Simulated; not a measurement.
Write the native input for the program that does the following.

| Property | Result |
| --- | --- |
| Task | band structure |
| Functional | PBEsol |
| Potentials or basis | all-electron LAPW, inner shells corrected to Dirac's equation |
| Cutoff | 271 eV (chosen from the basis error) |
| Basis error allowed | 0.002 eV/atom |
| k mesh | 9 × 9 × 4 |
| Occupations | fermi-dirac, width 0.05 eV |
| Spin | no spin polarisation |

Crystal: TaSe2.

```
Ta Se
1.0
     3.50985    0.00000    0.00000
    -1.75492    3.03962    0.00000
     0.00000    0.00000    6.59960
Ta Se
1 2
Direct
  0.00000 0.00000 0.00000
  0.33333 0.66667 0.24661
  0.66667 0.33333 0.75339
```

The cell is a database's computed one.

One way to write it, as run:

input.yaml

```yaml
crystal:
  lattice:
    - [3.5098476785, 0.0, 0.0]
    - [-1.7549238393, 3.039617253, 0.0]
    - [0.0, 0.0, 6.59959885]
  atoms:
    - { symbol: Ta, position: [0.0, 0.0, 0.0] }
    - { symbol: Se, position: [0.3333333333, 0.6666666667, 0.24660727] }
    - { symbol: Se, position: [0.6666666667, 0.3333333333, 0.75339273] }
kpoints:
  mp_grid: { grid: [9, 9, 4] }
  band_path:
    path:
      - [0.0, 0.0, 0.0]
      - [0.5, 0.0, 0.0]
      - [0.3333333333, 0.3333333333, 0.0]
      - [0.0, 0.0, 0.0]
      - [0.0, 0.0, 0.5]
      - [0.5, 0.0, 0.5]
      - [0.3333333333, 0.3333333333, 0.5]
      - [0.0, 0.0, 0.5]
    npoints: 8
scf:
  occupations: { method: fermi_dirac, width: 0.05 }
hamiltonian:
  xc: pbesol
  pseudopotentials:
    kind: all_electron
    lapw: { basis_error: 0.002 }
    dirac_shells: { Se: ["3p"], Ta: ["4p", "4d"] }
output:
  forces: true
  stress: true
  eigenvalues: true
```

Potentials or basis: all-electron LAPW, inner shells corrected to Dirac's equation.

The run is started by

```console
$ dft run input.yaml --threads 2 --pin off --max-ram 8192MiB --backend cpu --events-out ev --progress --plain --runs-dir out
```

Results of the run:

```json
{
  "Pressure": "-2.5 GPa",
  "Largest force": "0.029 eV/Å",
  "Band gap along the path": "none (metal or under the smearing width)"
}
```

Caveat: spin-orbit coupling is left out, which moves the levels of the heavy elements; this functional lacks dispersion, which binds the layers, so the pressure and a relaxed spacing across them are unreliable.

Wall time 51 s on 2 threads of Intel(R) Xeon(R) Processor @ 2.50GHz (Skylake/Cascade Lake) (shared host), peak memory 0.54 GiB.
